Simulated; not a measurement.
## YF3 at several levels of theory

One geometry, relaxed with PBE, and single points on it; plane waves with PAW potentials, scalar-relativistic unless the row names spin-orbit coupling. No spin polarisation. Meshes are on the primitive cell of 16 atoms. Gaps are the least over mesh and band path; pressure is positive in compression. Smearing is Gaussian, 0.02 eV.

```
Y F
1.0
     6.18926    0.00000    0.00000
     0.00000    6.92629    0.00000
     0.00000    0.00000    4.82784
Y F
4 12
Direct
  0.36408 0.25000 0.03701
  0.13592 0.75000 0.53701
  0.86408 0.25000 0.46299
  0.63592 0.75000 0.96299
  0.53764 0.25000 0.63571
  0.96236 0.75000 0.13571
  0.03764 0.25000 0.86429
  0.46236 0.75000 0.36429
  0.15995 0.06434 0.34601
  0.34005 0.93566 0.84601
  0.65995 0.43566 0.15399
  0.84005 0.56434 0.65399
  0.84005 0.93566 0.65399
  0.65995 0.06434 0.15399
  0.34005 0.56434 0.84601
  0.15995 0.43566 0.34601
```

```csv
level,cutoff (eV),k mesh,gap (eV),pressure (GPa),rough cost with bands (core-min)
PBE,420,4×4×6,7.62,0.0,5
```

**Question.** What do r2SCAN, PBEsol give on the same cell?

**Answer.**
```json
{"level": "r2SCAN", "cutoff (eV)": "500", "k mesh": "4×4×6", "gap (eV)": "8.38", "pressure (GPa)": "-3.5", "rough cost with bands (core-min)": "7"}
{"level": "PBEsol", "cutoff (eV)": "420", "k mesh": "4×4×6", "gap (eV)": "7.48", "pressure (GPa)": "-4.9", "rough cost with bands (core-min)": "5"}
```

Hardware for the timed runs behind this: 4 threads of Arm Neoverse V1. The hosts were shared with other jobs. The program was a development build.
